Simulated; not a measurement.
## Field gradients of ZnS with fluorine replacing S from run to run

Cell of run 1: a supercell of ZnS (space group P6_3mc) built from an entry of the Crystallography Open Database (COD), with all atoms left at the host's positions.

Space group P31m (No. 157); a = 6.6211, c = 12.5200 Å, γ = 120.00°.

| site | Wyckoff | site symmetry | x | y | z |
| --- | --- | --- | --- | --- | --- |
| Zn1 | 3c | ..m | 0.6667 | 0.6667 | 0.0000 |
| Zn4 | 3c | ..m | 0.6667 | 0.6667 | 0.5000 |
| Zn7 | 1a | 3.m | 0.0000 | 0.0000 | 0.2500 |
| Zn8 | 2b | 3.. | 0.3333 | 0.6667 | 0.2500 |
| Zn10 | 3c | ..m | 0.0000 | 0.6667 | 0.7500 |
| S13 | 3c | ..m | 0.6667 | 0.6667 | 0.1875 |
| S16 | 3c | ..m | 0.6667 | 0.6667 | 0.6875 |
| F | 1a | 3.m | 0.0000 | 0.0000 | 0.4375 |
| S20 | 2b | 3.. | 0.3333 | 0.6667 | 0.4375 |
| S22 | 3c | ..m | 0.0000 | 0.6667 | 0.9375 |

One atom of each set is listed.

Relaxed positions (PBE, cell held):

Zn1 (0.6643, 0.6643, 0.9969)
Zn4 (0.6685, 0.6685, 0.5043)
Zn7 (0.0000, 0.0000, 0.2163)
Zn8 (0.3333, 0.6667, 0.2503)
Zn10 (0.0000, 0.6646, 0.7506)
S13 (0.6627, 0.6627, 0.1876)
S16 (0.6700, 0.6700, 0.6875)
F (0.0000, 0.0000, 0.4654)
S20 (0.3333, 0.6667, 0.4374)
S22 (0.0000, 0.6676, 0.9375)

All runs are DFT with the program (plane waves and PAW, scalar-relativistic unless spin–orbit coupling is named, Γ-centred meshes, Fermi–Dirac smearing where given) in this cell, at cell charge +1.

Run 1: PBE, atoms at the host's positions; 420 eV, 3×3×2 k-points, smearing 0.01 eV.
Run 2: PBE, atoms relaxed; 420 eV, 3×3×2 k-points, smearing 0.01 eV.
Run 3: r2SCAN, at the relaxed atoms; 500 eV, 3×3×2 k-points, smearing 0.01 eV.

```tsv
run	Zn7 V_zz (η)	S13 V_zz (η)	F V_zz (η)
1	8.75 (0.00)	1.97 (0.08)	-0.58 (0.00)
2	?	?	?
3	15.06 (0.00)	1.93 (0.11)	-6.92 (0.00)
```

V_zz in 10²¹ V/m²; 3 of the 10 sets of like atoms are followed.

Question: Estimate the row of run 2.

Answer: Zn7: 14.87 (0.00); S13: 1.99 (0.04); F: -7.27 (0.00). It lies nearest to run 3, from whose tensors on these sites it differs by 0.35 at most (largest principal value of the difference, on F). Taken one at a time, the positions of the atoms (as given or relaxed) move the tensors on these sites by up to 6.69 (largest principal value of the change, on F), the functional (r2SCAN with its higher cutoff) by 0.35 (F). On some sites the largest principal value moves to another axis from run to run, and the sign of V_zz can flip with it.

The defect repeats with the cell of 24 atoms, so it feels its images: sites between two images don't show the values beside a lone defect, and zeros or small values of η there can come from the images' arrangement. S and Zn carry a gradient in the pure host already, so the values there aren't the defect's effect alone. A uniform background compensates the cell's charge. The relaxation keeps the site symmetry 3m of the start, so the impurity can move only along its axis; a start off the site could end lower. With these PAW files V_zz is typically within 2 to 3 % of all-electron values, but misses above 10 % occur on Zn. In run 1 the atoms aren't at the calculated equilibrium (largest force 0.54 eV/Å).

Time and hardware: 3 timed runs behind this (inputs of 24 atoms) took 55 s to 6.4 min of wall time each, on one thread of Arm Neoverse V2. Launch command: `dft run input.yaml --threads 1 --pin off --max-ram 3072MiB --backend cpu --events-out ev --progress --plain --runs-dir out`. The machines were shared, so the times are rough. The program was a development build.
